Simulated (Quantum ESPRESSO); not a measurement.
# SnPt (P6_3/mmc) in Quantum ESPRESSO: a series of runs

Runs on SnPt. Level: r2SCAN. Tasks: single point, equation of state.

All numbers are computed with Quantum ESPRESSO 7.5; they aren't measurements. Logs are shortened: lines on timing, memory, paths and dates and some standing lists are left out, and cuts for length are marked.

## (1) Starting point

Symmetry: P6_3/mmc, No. 194, hexagonal system. The conventional cell has a = 4.101 Å, b = 4.101 Å, c = 5.441 Å, α = 90.00°, β = 90.00°, γ = 120.00°. Pt (site symmetry -3m) is surrounded by 2 Pt at 2.72 Å and 6 Sn at 2.73 Å. Sn (site symmetry -6m2) has 6 Pt at 2.73 Å as nearest neighbours.

## (2) Single point, r2SCAN, 18.63 Å³/atom

Input file pw.in:

```
&CONTROL
  calculation = 'scf'
  prefix = 'pwscf'
  outdir = './tmp'
  pseudo_dir = './pseudo'
  tprnfor = .true.
  tstress = .true.
  disk_io = 'nowf'
/
&SYSTEM
  ibrav = 0
  nat = 4
  ntyp = 2
  ecutwfc = 70
  nbnd = 43
  input_dft = 'r2scan'
  occupations = 'smearing'
  smearing = 'fd'
  degauss = 0.00367493
  nosym = .true.
  nr1 = 48
  nr2 = 48
  nr3 = 60
/
&ELECTRONS
  conv_thr = 1d-08
  electron_maxstep = 120
  mixing_beta = 0.5
/
ATOMIC_SPECIES
Pt   195.0840 Pt_ONCV_PBE-1.2.upf
Sn   118.7100 Sn_ONCV_PBE-1.2.upf
CELL_PARAMETERS angstrom
   4.0176744663    0.0000000000    0.0000000000
  -2.0088372331    3.4794081520    0.0000000000
   0.0000000000    0.0000000000    5.3294382245
ATOMIC_POSITIONS crystal
Pt     0.0000000000    0.0000000000    0.5000000000
Pt     0.0000000000    0.0000000000    0.0000000000
Sn     0.6666666667    0.3333333333    0.7500000000
Sn     0.3333333333    0.6666666667    0.2500000000
K_POINTS automatic
4 4 3 0 0 0
```

Potentials or basis: SG15 PBE 1.2.

Run with:

```
$ OMP_NUM_THREADS=1 mpirun -n 2 pw.x -nk 2 -in pw.in > pw.out
```

pw.out:

```text
This program is part of the open-source Quantum ESPRESSO suite
     for quantum simulation of materials; please cite
         "P. Giannozzi et al., J. Phys.:Condens. Matter 21 395502 (2009);
         "P. Giannozzi et al., J. Phys.:Condens. Matter 29 465901 (2017);
         "P. Giannozzi et al., J. Chem. Phys. 152 154105 (2020);
     in publications or presentations arising from this work. More details at

     IMPORTANT: XC functional enforced from input :
     Exchange-correlation= R2SCAN
                           (   0   0   0   0   0 497 498)
     Any further DFT definition will be discarded
     Please, verify this is what you really want

     K-points division:     npool     =       2
     Subspace diagonalization in iterative solution of the eigenvalue problem:
     a serial algorithm will be used

     G-vector sticks info
     --------------------
     sticks:   dense  smooth     PW     G-vecs:    dense   smooth      PW
     Sum        1111    1111    349                39779    39779    6689

     Using Slab Decomposition

     bravais-lattice index     =            0
     lattice parameter (alat)  =       7.5923  a.u.
     unit-cell volume          =     502.7570 (a.u.)^3
     number of atoms/cell      =            4
     number of atomic types    =            2
     number of electrons       =        64.00
     number of Kohn-Sham states=           43
     kinetic-energy cutoff     =      70.0000  Ry
     charge density cutoff     =     280.0000  Ry
     scf convergence threshold =      1.0E-08
     mixing beta               =       0.5000
     number of iterations used =            8  plain     mixing
     Exchange-correlation= R2SCAN
                           (   0   0   0   0   0 497 498)

     celldm(1)=   7.592304  celldm(2)=   0.000000  celldm(3)=   0.000000
     celldm(4)=   0.000000  celldm(5)=   0.000000  celldm(6)=   0.000000

     crystal axes: (cart. coord. in units of alat)
               a(1) = (   1.000000   0.000000   0.000000 )
               a(2) = (  -0.500000   0.866025   0.000000 )
               a(3) = (   0.000000   0.000000   1.326498 )

     reciprocal axes: (cart. coord. in units 2 pi/alat)
               b(1) = (  1.000000  0.577350 -0.000000 )
               b(2) = (  0.000000  1.154701  0.000000 )
               b(3) = (  0.000000 -0.000000  0.753865 )

     PseudoPot. # 1 for Pt read from file:
     Pt_ONCV_PBE-1.2.upf
     Pseudo is Norm-conserving, Zval = 18.0
     Generated using ONCVPSP code by D. R. Hamann
     Using radial grid of  602 points,  8 beta functions with:
                l(1) =   0
                l(2) =   0
                l(3) =   1
                l(4) =   1
                l(5) =   2
                l(6) =   2
                l(7) =   3
                l(8) =   3

     PseudoPot. # 2 for Sn read from file:
     Sn_ONCV_PBE-1.2.upf
     Pseudo is Norm-conserving, Zval = 14.0
     Generated using ONCVPSP code by D. R. Hamann
     Using radial grid of  602 points,  6 beta functions with:
                l(1) =   0
                l(2) =   0
                l(3) =   1
                l(4) =   1
                l(5) =   2
                l(6) =   2

     atomic species   valence    mass     pseudopotential
     Pt               18.00   195.08400     Pt( 1.00)
     Sn               14.00   118.71000     Sn( 1.00)

     No symmetry found

   Cartesian axes

     site n.     atom                  positions (alat units)
         1        Pt     tau(   1) = (   0.0000000   0.0000000   0.6632491  )
         2        Pt     tau(   2) = (   0.0000000   0.0000000   0.0000000  )
         3        Sn     tau(   3) = (   0.5000000   0.2886751   0.9948737  )
         4        Sn     tau(   4) = (  -0.0000000   0.5773503   0.3316246  )

     number of k points=    26  Fermi-Dirac smearing, width (Ry)=  0.0037
                       cart. coord. in units 2pi/alat
        k(    1) = (   0.0000000   0.0000000   0.0000000), wk =   0.0416667
        k(    2) = (   0.0000000   0.0000000   0.2512882), wk =   0.0833333
        k(    3) = (   0.0000000   0.2886751   0.0000000), wk =   0.0833333
        k(    4) = (   0.0000000   0.2886751   0.2512882), wk =   0.0833333
        k(    5) = (   0.0000000   0.2886751  -0.2512882), wk =   0.0833333
        k(    6) = (   0.0000000  -0.5773503   0.0000000), wk =   0.0416667
[... 18 lines left out ...]
        k(   25) = (  -0.5000000  -0.8660254   0.0000000), wk =   0.0416667
        k(   26) = (  -0.5000000  -0.8660254   0.2512882), wk =   0.0833333

     Dense  grid:    39779 G-vectors     FFT dimensions: (  48,  48,  60)

     WARNING: libxc functional with ID  497 depends
      on external parameters: check the user_guide of
      QE if you need to modify them or to check their
      default values.

     WARNING: libxc functional with ID  498 depends
      on external parameters: check the user_guide of
      QE if you need to modify them or to check their
[... 91 lines left out ...]
    14.2384  15.0977  15.4281  15.5610  15.7949  16.0520  16.9529  18.1040
    18.2674  19.7261  23.0426  25.3583  26.5117  26.8479  28.0032  28.6144
    28.9720  31.0045  31.1003
[... 12 lines left out ...]
   -82.7408 -82.7298 -35.9980 -35.7896 -35.7717 -35.7701 -35.7502 -35.7491
    -2.5428  -2.5361  -2.5238  -2.4953  -2.4873  -2.4604  -2.4588  -2.4371
    -2.4338  -2.4218   8.0673   9.7137  12.9132  13.3984  13.6527  13.8181
    14.6163  14.8740  15.3399  15.3741  15.7722  15.8897  18.5390  20.1299
    20.6578  20.8540  23.3286  23.4796  24.5536  25.5182  28.1394  29.0076
    29.4036  29.6217  30.5926

          k = 0.2500-0.1443-0.2513 (  4960 PWs)   bands (ev):

   -82.7408 -82.7298 -35.9980 -35.7896 -35.7717 -35.7701 -35.7502 -35.7491
    -2.5428  -2.5361  -2.5238  -2.4953  -2.4873  -2.4604  -2.4588  -2.4371
    -2.4338  -2.4218   8.0673   9.7137  12.9132  13.3984  13.6527  13.8181
    14.6163  14.8740  15.3398  15.3741  15.7722  15.8897  18.5390  20.1300
    20.6579  20.8540  23.3286  23.4796  24.5536  25.5182  28.1394  29.0076
    29.4036  29.6217  30.5926

          k =-0.5000-0.2887 0.0000 (  4976 PWs)   bands (ev):

   -82.7462 -82.7243 -36.1001 -35.7845 -35.7810 -35.7411 -35.7391 -35.6836
    -2.5608  -2.5490  -2.5424  -2.4691  -2.4592  -2.4497  -2.4492  -2.4337
    -2.4177  -2.4152   9.1469  10.1149  11.3381  13.0248  13.1970  14.0015
    15.3637  15.4064  15.9678  16.5326  16.7968  16.8241  16.9815  17.0157
    17.3389  20.4654  22.2823  25.0120  25.4394  25.9644  26.3708  26.9255
    31.6726  31.7070  33.6715

          k =-0.5000-0.2887 0.2513 (  4962 PWs)   bands (ev):

   -82.7407 -82.7298 -35.9977 -35.7895 -35.7737 -35.7706 -35.7520 -35.7496
    -2.5491  -2.5290  -2.5218  -2.4997  -2.4881  -2.4737  -2.4430  -2.4246
    -2.4144  -2.4014   9.6212  10.1007  11.8686  13.1319  13.5603  13.7539
    14.9916  15.4348  15.5333  15.6087  15.9324  16.1553  16.2749  16.4683
    19.5593  22.0943  22.4955  23.4418  24.3690  25.5214  29.6467  29.8064
    30.4615  31.3106  32.6094

          k =-0.5000 0.0000 0.0000 (  4968 PWs)   bands (ev):

   -82.7462 -82.7243 -36.1001 -35.7836 -35.7819 -35.7406 -35.7396 -35.6836
    -2.5868  -2.5162  -2.5046  -2.4963  -2.4843  -2.4729  -2.4452  -2.4150
    -2.4149  -2.4100   9.0244  10.1729  11.7762  12.9299  13.2392  14.5709
    14.6165  14.6830  15.3928  16.2852  16.6542  16.8487  16.9577  17.4185
    18.9906  21.6582  22.3707  22.3792  23.4299  26.9138  27.7334  29.3370
    31.3246  31.8003  32.5963

          k =-0.5000 0.0000 0.2513 (  4975 PWs)   bands (ev):

   -82.7407 -82.7298 -35.9977 -35.7895 -35.7729 -35.7713 -35.7514 -35.7502
    -2.5499  -2.5246  -2.5191  -2.4922  -2.4751  -2.4640  -2.4551  -2.4475
    -2.4118  -2.4059   9.4935  10.0897  12.4238  13.1765  13.3722  14.0243
    14.2384  15.0977  15.4281  15.5610  15.7949  16.0520  16.9529  18.1040
    18.2674  19.7261  23.0426  25.3583  26.5117  26.8479  28.0032  28.6144
    28.9720  31.0045  31.1003

          k =-0.5000 0.0000-0.2513 (  4975 PWs)   bands (ev):

   -82.7407 -82.7298 -35.9977 -35.7895 -35.7729 -35.7713 -35.7514 -35.7502
    -2.5499  -2.5246  -2.5191  -2.4922  -2.4751  -2.4640  -2.4551  -2.4475
    -2.4118  -2.4059   9.4935  10.0897  12.4238  13.1765  13.3722  14.0243
    14.2384  15.0977  15.4281  15.5610  15.7949  16.0520  16.9529  18.1040
    18.2674  19.7261  23.0426  25.3583  26.5117  26.8479  28.0032  28.6144
    28.9720  31.0045  31.1003

          k =-0.5000-0.8660 0.0000 (  4976 PWs)   bands (ev):

   -82.7462 -82.7243 -36.1001 -35.7845 -35.7810 -35.7411 -35.7391 -35.6836
    -2.5608  -2.5490  -2.5424  -2.4691  -2.4592  -2.4497  -2.4492  -2.4337
    -2.4177  -2.4152   9.1469  10.1149  11.3381  13.0248  13.1970  14.0015
    15.3637  15.4064  15.9678  16.5326  16.7968  16.8241  16.9815  17.0157
    17.3389  20.4654  22.2823  25.0120  25.4394  25.9644  26.3708  26.9255
    31.6726  31.7070  33.6715

          k =-0.5000-0.8660 0.2513 (  4962 PWs)   bands (ev):

   -82.7407 -82.7298 -35.9977 -35.7895 -35.7737 -35.7706 -35.7520 -35.7496
    -2.5491  -2.5290  -2.5218  -2.4997  -2.4881  -2.4737  -2.4430  -2.4246
    -2.4144  -2.4014   9.6212  10.1007  11.8686  13.1319  13.5603  13.7539
    14.9916  15.4348  15.5333  15.6087  15.9324  16.1553  16.2749  16.4683
    19.5593  22.0943  22.4955  23.4418  24.3690  25.5214  29.6467  29.8064
    30.4615  31.3106  32.6094

     the Fermi energy is    19.2339 ev

!    total energy              =    -725.21223042 Ry
     estimated scf accuracy    <          7.2E-09 Ry
     smearing contrib. (-TS)   =      -0.00069475 Ry
     internal energy E=F+TS    =    -725.21153568 Ry

     The total energy is F=E-TS. E is the sum of the following terms:
     one-electron contribution =    -220.73490756 Ry
     hartree contribution      =     146.94470644 Ry
     xc contribution           =     -75.02436224 Ry
     ewald contribution        =    -576.39697231 Ry

     convergence has been achieved in  11 iterations

     Forces acting on atoms (cartesian axes, Ry/au):

     atom    1 type  1   force =     0.00000003   -0.00000056    0.00000890
     atom    2 type  1   force =    -0.00000074   -0.00000083   -0.00000703
     atom    3 type  2   force =     0.00000033    0.00000037    0.00002298
     atom    4 type  2   force =     0.00000038    0.00000102   -0.00002484

     Total force =     0.000036     Total SCF correction =     0.000161
     SCF correction compared to forces is large: reduce conv_thr to get better values

     Computing stress (Cartesian axis) and pressure

          total   stress  (Ry/bohr**3)                   (kbar)     P=      142.52
   0.00089754   0.00000000   0.00000000          132.03        0.00        0.00
   0.00000000   0.00089754  -0.00000000            0.00      132.03       -0.00
   0.00000000  -0.00000000   0.00111142            0.00       -0.00      163.50

=------------------------------------------------------------------------------=
   JOB DONE.
=------------------------------------------------------------------------------=
```

It took 3 min on 2 MPI ranks of AMD EPYC 7R43 (Zen 3), shared host; peak memory 0.32 GiB.

Results:

| Property | Result |
| --- | --- |
| Free energy | -9867.0151 eV |
| Pressure | 14.3 GPa |
| Band gap on the k mesh | none (metal or under the smearing width) |

Caveat: the k mesh is coarse (spacing up to 0.45 Å⁻¹), so the values aren't converged; the potentials were made for another functional, which shifts forces and pressure.

## (3) Single point, r2SCAN, 19.02 Å³/atom

pw.in: that of step 2 with these lines changed.

```diff
@@ -33,5 +33,5 @@
 CELL_PARAMETERS angstrom
-   4.0176744663    0.0000000000    0.0000000000
-  -2.0088372331    3.4794081520    0.0000000000
-   0.0000000000    0.0000000000    5.3294382245
+   4.0459688807    0.0000000000    0.0000000000
+  -2.0229844403    3.5039118336    0.0000000000
+   0.0000000000    0.0000000000    5.3669707162
 ATOMIC_POSITIONS crystal
```

Potentials or basis: SG15 PBE 1.2.

Run with:

```
$ OMP_NUM_THREADS=1 mpirun -n 2 pw.x -nk 2 -in pw.in > pw.out
```

It took 2.9 min on 2 MPI ranks of AMD EPYC 7R43 (Zen 3), shared host; peak memory 0.34 GiB.

It converged, with:

| Item | Value |
| --- | --- |
| Free energy | -9867.1347 eV |
| Pressure | 9.8 GPa |
| Band gap on the k mesh | none (metal or under the smearing width) |

Caveat: the k mesh is coarse (spacing up to 0.45 Å⁻¹), so the values aren't converged; the potentials were made for another functional, which shifts forces and pressure.

## (4) Single point, r2SCAN, 19.42 Å³/atom

pw.in: that of step 3 with these lines changed.

```diff
@@ -33,5 +33,5 @@
 CELL_PARAMETERS angstrom
-   4.0459688807    0.0000000000    0.0000000000
-  -2.0229844403    3.5039118336    0.0000000000
-   0.0000000000    0.0000000000    5.3669707162
+   4.0738729961    0.0000000000    0.0000000000
+  -2.0369364980    3.5280775064    0.0000000000
+   0.0000000000    0.0000000000    5.4039854770
 ATOMIC_POSITIONS crystal
```

Run with:

```
$ OMP_NUM_THREADS=1 mpirun -n 2 pw.x -nk 2 -in pw.in > pw.out
```

Run time: 2.8 min. Hardware: 2 MPI ranks of AMD EPYC 7R43 (Zen 3), shared host; peak memory 0.34 GiB.

Results (log left out):

| Property | Result |
| --- | --- |
| Free energy | -9867.2133 eV |
| Pressure | 5.9 GPa |
| Band gap on the k mesh | none (metal or under the smearing width) |

Caveat: the k mesh is coarse (spacing up to 0.45 Å⁻¹), so the values aren't converged; the potentials were made for another functional, which shifts forces and pressure.

## (5) Single point, r2SCAN, 19.81 Å³/atom

pw.in: that of step 4 with these lines changed.

```diff
@@ -33,5 +33,5 @@
 CELL_PARAMETERS angstrom
-   4.0738729961    0.0000000000    0.0000000000
-  -2.0369364980    3.5280775064    0.0000000000
-   0.0000000000    0.0000000000    5.4039854770
+   4.1014000000    0.0000000000    0.0000000000
+  -2.0507000000    3.5519165911    0.0000000000
+   0.0000000000    0.0000000000    5.4405000000
 ATOMIC_POSITIONS crystal
```

Run with:

```
$ OMP_NUM_THREADS=1 mpirun -n 2 pw.x -nk 2 -in pw.in > pw.out
```

Run time: 2.8 min. Hardware: 2 MPI ranks of AMD EPYC 7R43 (Zen 3), shared host; peak memory 0.32 GiB.

It converged, with:

```yaml
Free_energy: -9867.2556 eV
Pressure: 2.5 GPa
Band_gap_on_the_k_mesh: none (metal or under the smearing width)
```

Caveat: the k mesh is coarse (spacing up to 0.44 Å⁻¹), so the values aren't converged; the potentials were made for another functional, which shifts forces and pressure.

## (6) Single point, r2SCAN, 20.21 Å³/atom

pw.in: that of step 5 with these lines changed.

```diff
@@ -33,5 +33,5 @@
 CELL_PARAMETERS angstrom
-   4.1014000000    0.0000000000    0.0000000000
-  -2.0507000000    3.5519165911    0.0000000000
-   0.0000000000    0.0000000000    5.4405000000
+   4.1285623810    0.0000000000    0.0000000000
+  -2.0642811905    3.5754399031    0.0000000000
+   0.0000000000    0.0000000000    5.4765308514
 ATOMIC_POSITIONS crystal
```

Potentials or basis: SG15 PBE 1.2.

Run with:

```
$ OMP_NUM_THREADS=1 mpirun -n 2 pw.x -nk 2 -in pw.in > pw.out
```

Wall time 2.8 min (2 MPI ranks of AMD EPYC 7R43 (Zen 3), shared host); peak memory 0.32 GiB.

It converged, with:

```yaml
Free_energy: -9867.2661 eV
Pressure: -0.5 GPa
Band_gap_on_the_k_mesh: none (metal or under the smearing width)
```

Caveat: the k mesh is coarse (spacing up to 0.44 Å⁻¹), so the values aren't converged; the potentials were made for another functional, which shifts forces and pressure.

## (7) Single point, r2SCAN, 20.61 Å³/atom

pw.in: that of step 6 with these lines changed.

```diff
@@ -33,5 +33,5 @@
 CELL_PARAMETERS angstrom
-   4.1285623810    0.0000000000    0.0000000000
-  -2.0642811905    3.5754399031    0.0000000000
-   0.0000000000    0.0000000000    5.4765308514
+   4.1553719788    0.0000000000    0.0000000000
+  -2.0776859894    3.5986576959    0.0000000000
+   0.0000000000    0.0000000000    5.5120937365
 ATOMIC_POSITIONS crystal
```

Run with:

```
$ OMP_NUM_THREADS=1 mpirun -n 2 pw.x -nk 2 -in pw.in > pw.out
```

Wall time 2.7 min (2 MPI ranks of AMD EPYC 7R43 (Zen 3), shared host); peak memory 0.34 GiB.

It converged, with:

```
Free energy            : -9867.2487 eV
Pressure               : -3.1 GPa
Band gap on the k mesh : none (metal or under the smearing width)
```

Caveat: the k mesh is coarse (spacing up to 0.44 Å⁻¹), so the values aren't converged; the potentials were made for another functional, which shifts forces and pressure.

## (8) Single point, r2SCAN, 21.00 Å³/atom

pw.in: that of step 7 with these lines changed.

```diff
@@ -33,5 +33,5 @@
 CELL_PARAMETERS angstrom
-   4.1553719788    0.0000000000    0.0000000000
-  -2.0776859894    3.5986576959    0.0000000000
-   0.0000000000    0.0000000000    5.5120937365
+   4.1818400299    0.0000000000    0.0000000000
+  -2.0909200149    3.6215797005    0.0000000000
+   0.0000000000    0.0000000000    5.5472035604
 ATOMIC_POSITIONS crystal
```

Run with:

```
$ OMP_NUM_THREADS=1 mpirun -n 2 pw.x -nk 2 -in pw.in > pw.out
```

It took 2.6 min on 2 MPI ranks of AMD EPYC 7R43 (Zen 3), shared host; peak memory 0.34 GiB.

Results (log left out):

- Free energy: -9867.2069 eV
- Pressure: -5.4 GPa
- Band gap on the k mesh: none (metal or under the smearing width)

Caveat: the k mesh is coarse (spacing up to 0.43 Å⁻¹), so the values aren't converged; the potentials were made for another functional, which shifts forces and pressure.

## (9) Equation of state, r2SCAN

Potentials or basis: SG15 PBE 1.2.

This step only gathers the single runs of the series.

What came out:

```yaml
Equilibrium_volume: 20.15 Å³/atom
Bulk_modulus_at_fixed_shape_and_positions: 146 GPa
Pressure_derivative_of_the_bulk_modulus: 5.6
```

Energy against volume, from the lowest point:
```
volume (Å³/atom)  energy (meV/atom)
          18.625              62.77
          19.022              32.85
          19.418              13.22
          19.814               2.62
          20.210               0.00
          20.607               4.35
          21.003              14.81
```

Caveat: the k mesh is coarse (spacing up to 0.44 Å⁻¹), so the values aren't converged; the potentials were made for another functional, which shifts forces and pressure; the cell was scaled at fixed shape and fractional positions, which overstates the stiffness of a crystal with free parameters, most of all of layers and chains. Spin-orbit coupling is left out, which matters for the levels of Pt.

## (10) For comparison

An earlier run on the cell as given: functional PBE; potentials or basis SSSP 1.3 efficiency PBE; cutoff 816 eV; density cutoff 6531 eV; k mesh 8 × 8 × 5; occupations fermi-dirac, width 0.05 eV; no spin polarisation.

* Pressure: 7.5 GPa
* Band gap on the k mesh: none (metal or under the smearing width)
